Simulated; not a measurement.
TiO: strain and displacement

```yaml
crystal:
  lattice:
    - [0.00000, 2.14650, 2.14650]
    - [2.14650, 0.00000, 2.14650]
    - [2.14650, 2.14650, 0.00000]
  atoms:
    - { symbol: Ti, position: [0.00000, 0.00000, 0.00000] }
    - { symbol: O, position: [0.50000, 0.50000, 0.50000] }
```

Atom numbers follow the list: Ti1, O2.

Conventional cell: a = 4.293 Å, b = 4.293 Å, c = 4.293 Å, α = 90.00°, β = 90.00°, γ = 90.00°. Ti (atom 1) has 6 O at 2.15 Å as nearest neighbours. O (atom 2) has 6 Ti at 2.15 Å as nearest neighbours.

The cell is COD entry 1536851, as deposited and not checked against the literature; nothing was relaxed.

Method: DFT, PBE, all-electron PAW with datasets made for the crystal, scalar-relativistic.

Settings: a Γ-centred 16×16×16 k mesh, Fermi–Dirac smearing of 0.08 eV, cutoff 400 eV (chosen by the program for this cell), no spin polarisation.

The unchanged cell is at -1.71 GPa.

In a metal, stresses and small energies carry noise from the k mesh.

x, y and z are the Cartesian axes of the cell as listed; fractional coordinates follow a strain, and an engineering shear is twice the off-diagonal strain component.

Task: With this change (z strained by -1.5 % at fixed volume), what becomes of the energy and stress?

Result: Energy change +4 meV/atom; stress change (xx, yy, zz, yz, xz, xy) -2.84, -2.84, 6.51, 0.00, 0.00, 0.00 GPa, compression positive.

With xy engineering shear strain of +1 %: energy change under 1 meV/atom; stress change (xx, yy, zz, yz, xz, xy) 0.01, 0.01, -0.01, 0.00, 0.00, -0.09 GPa, compression positive.

Task: With this change (atom 2 (O) moved by (0.0000, 0.0000, 0.0800) Å), what becomes of the energy and stress and forces?

Result: Energy change +10 meV/atom; stress change (xx, yy, zz, yz, xz, xy) -0.05, -0.05, 2.46, 0.00, 0.00, 0.00 GPa, compression positive; change of the force on O2 (0.000, 0.000, -0.528) eV/Å.

Task: What force constant does this one finite step give for O2 along its displacement (all its periodic images move with it)?

Result: k = −ΔF·u/|u|² = 6.60 eV/Å², so the force pulls the atom back.

Time and hardware: 4 timed runs behind this (inputs of 2 atoms) took 25 to 47 s of wall time each, on one thread of Arm Neoverse N1 (where recorded). Some hosts were shared with other jobs. The program was a development build.
